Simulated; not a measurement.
**Th2RhSi3 (Th2Si3Rh-type): exact exchange against the cheap answer**

An exercise on one series of results from a longer session: the logs are not shown, and one member is left open.

Program: an electronic-structure code. Level of theory: DFT at several levels, plane waves, PAW. These are calculated values, not measurements.

6 further runs of the same task are left out: 6 set aside as unsound or not needed.

### Starting point

It takes space group Imm2 (No. 44, orthorhombic). The conventional cell has a = 4.081 Å, b = 4.246 Å, c = 14.270 Å, α = 90.00°, β = 90.00°, γ = 90.00°. Around Rh (site symmetry mm2) lie 3 Si at 2.36 to 2.41 Å. Si (site symmetry mm2) has 1 Si at 2.38 Å and 2 Rh at 2.41 Å and 6 Th at 3.15 to 3.18 Å as nearest neighbours. Si (site symmetry mm2) is surrounded by 1 Rh at 2.36 Å and 2 Si at 2.39 Å and 6 Th at 3.15 to 3.22 Å. Around Si (site symmetry mm2) lie 3 Si at 2.38 to 2.39 Å and 6 Th at 3.17 Å. Th (site symmetry mm2) is surrounded by 8 Si at 3.15 to 3.17 Å and 4 Rh at 3.20 Å. Th (site symmetry mm2) is surrounded by 2 Rh at 3.11 Å and 10 Si at 3.17 to 3.22 Å.

As a file:

```
Rh Si Th
1.0
    -2.04057    2.12307    7.13486
     2.04057   -2.12307    7.13486
     2.04057    2.12307   -7.13486
Rh Si Th
1 3 2
Cartesian
  2.0406 0.0000 2.3485
  0.0000 0.0000 8.3420
  2.0406 0.0000 4.7124
  0.0000 0.0000 5.9632
  0.0000 2.1231 3.6050
  0.0000 0.0000 0.0007
```

An earlier run at PBE left this cell at 20.607 Å³/atom and 0.01 GPa (8×8×8 mesh), no gap.

The cell stays fixed from here on.

Levels to run, all on a 6×6×6 mesh: PBE; HSE06 form (fraction 0.15); PBE0; PBE0 + D4. Hardware: 8 threads of Arm Neoverse V2, shared host.

Set-up of the first run:

Input file input.yaml:

```yaml
crystal:
  lattice:
    - [-2.0405745356, 2.1230658707, 7.1348558166]
    - [2.0405745356, -2.1230658707, 7.1348558166]
    - [2.0405745356, 2.1230658707, -7.1348558166]
  atoms:
    - { symbol: Rh, position: [0.1645822783, 0.6645822783, 0.5] }
    - { symbol: Si, position: [0.5845973425, 0.5845973425, 0.0] }
    - { symbol: Si, position: [0.3302392043, 0.8302392043, 0.5] }
    - { symbol: Si, position: [0.4178951533, 0.4178951533, 0.0] }
    - { symbol: Th, position: [0.7526326965, 0.2526326965, 0.5] }
    - { symbol: Th, position: [5.23349e-05, 5.23349e-05, 0.0] }
basis:
  ecutwfc: 420
  ecutrho_ratio: 4
kpoints:
  mp_grid: { grid: [6, 6, 6] }
hamiltonian:
  xc: pbe
scf:
  occupations: { method: gaussian, width: 0.05 }
output:
  forces: true
  stress: true
  eigenvalues: true
  populations: true
  hubbard: { sites: [{ species: Th, l: f }] }
  write_density: true
  write_potential: true
  elf: true
  volumetric_format: npy
```

On the command line:

```
$ dft run input.yaml --threads 8 --pin off --max-ram 12288MiB --backend cpu --events-out ev --progress --plain --runs-dir out
```

Among the steps run: PBE; HSE06 form (fraction 0.15); PBE0; PBE0 + D4.

One table of the session follows, with a row left open; its other results are not shown here.

| level | pressure (GPa) |
| --- | --- |
| PBE | -0.1 |
| HSE06 form (fraction 0.15) | -1.3 |
| PBE0 | -2.1 |
| PBE0 + D4 | ? |

**Question.** Estimate the row for PBE0 + D4.

**Answer.** pressure (GPa): -5.9. In the column «pressure (GPa)» it is the lowest.

Changes count from PBE. Times are on 8 threads of Arm Neoverse V2, shared host; the hybrid runs also made densities of states.

Caveats from the session: The pressure spans -5.9 to -0.1 GPa, negative where a level wants a smaller cell on this coarse mesh, whose own error is in all of them. «metal» means no gap on the mesh; bands that overlap can still move apart without opening one. Gaps are over this coarse mesh alone, and total energies of different levels can't be compared. Spin–orbit coupling is left out, though the cell holds Th; in elements this heavy it can shift levels and gaps by tenths of an eV. The program warned that the SCF threshold is loose for the stress of this hybrid run. For a metal under a hybrid functional this mesh is coarse. Warnings in the runs' records: stress exchange threshold loose, stress scf threshold loose, filled band counts differ across k points.

Cost: 5 timed runs behind this (inputs of 6 atoms) took 3.5 s to 2.3 min of wall time each (median 1.7 min), on 8 threads of Arm Neoverse V2. For example: PBE single point, 3.5 s; PBE fixed-volume relaxation, 11 s; PBE0 single point, 2.2 min. The times give a sense of scale, and aren't a controlled comparison. The machines were shared, and the program was a development build.
